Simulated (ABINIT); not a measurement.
Wanted: the native input for an ABINIT 10.8.3 (patched build) run.

```yaml
Task: single point
Functional: LDA
Potentials_or_basis: JTH PAW LDA v2.0
Cutoff: 680 eV
k_mesh: 6 × 6 × 6
Occupations: fermi-dirac, width 0.05 eV
Spin: no spin polarisation
Fine-grid_cutoff: 1278.94 eV
```

LaSe:

```
La Se
1.0
     0.00000    3.03000    3.03000
     3.03000    0.00000    3.03000
     3.03000    3.03000    0.00000
La Se
1 1
Direct
  0.00000 0.00000 0.00000
  0.50000 0.50000 0.50000
```

One way to write it, as run:

run.abi

```
pp_dirpath "./"
pseudos "La.LDA_PW-JTH.xml, Se.LDA_PW-JTH.xml"

acell 8.0976032333 8.0976032333 8.0976032333
rprim
     0.0000000000     0.7071067812     0.7071067812
     0.7071067812     0.0000000000     0.7071067812
     0.7071067812     0.7071067812     0.0000000000
ntypat 2
znucl 57 34
natom 2
typat 1 2
xred
     0.0000000000     0.0000000000     0.0000000000
     0.5000000000     0.5000000000     0.5000000000

ecut 25.0
pawecutdg 47.0

kptopt 1
ngkpt 6 6 6
nshiftk 1
shiftk 0.0 0.0 0.0

ixc 7

nband 16
occopt 3
tsmear 0.05 eV

nstep 100
tolvrs 1.0e-9

iomode 3
prtwf 0
prtden 0
prteig 0
prtebands 0
enunit 2
```

Potentials or basis: JTH PAW LDA v2.0.

Launch:

```bash
$ abinit run.abi > log 2>&1
```

It gave:

```json
{
 "Pressure": "-3.0 GPa",
 "Band gap on the k mesh": "none (metal or under the smearing width)",
 "Valence electrons inside the program's atomic spheres": "La 7.93; Se 4.02"
}
```

Run time: 31 s on 1 thread of Arm Neoverse N1, with other jobs on the host, peak memory 0.13 GiB.
